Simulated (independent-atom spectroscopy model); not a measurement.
## Tl₂SnHgTe₄: ion backscattering

Material: Tl₂SnHgTe₄, density 8.151 g/cm³ (from a cell in the Crystallography Open Database). Simulated ion backscattering from a thin film (Rutherford cross sections with L'Ecuyer screening, mean atomic weights, no energy loss or resonances); ideal resolution, and atoms about as light as the ion give no peak.

Conditions: 1 MeV ⁴He ions, scattering angle 150°.

| energy (keV) | assignment | relative intensity | kinematic factor | cross section (b/sr) |
| --- | --- | --- | --- | --- |
| 882 | Sn | 19.3 | 0.8817 | 14.6 |
| 889 | Te | 83.7 | 0.8895 | 15.8 |
| 928 | Hg | 48.8 | 0.9282 | 36.8 |
| 930 | Tl | 100.0 | 0.9295 | 37.7 |

Q: How do the shares of the listed intensity compare with the atomic fractions?

A: Tl: 39.7 % of the intensity, 25.0 % of the atoms; Te: 33.2 % of the intensity, 50.0 % of the atoms; Hg: 19.4 % of the intensity, 12.5 % of the atoms; Sn: 7.7 % of the intensity, 12.5 % of the atoms. The Rutherford cross section grows roughly as Z².
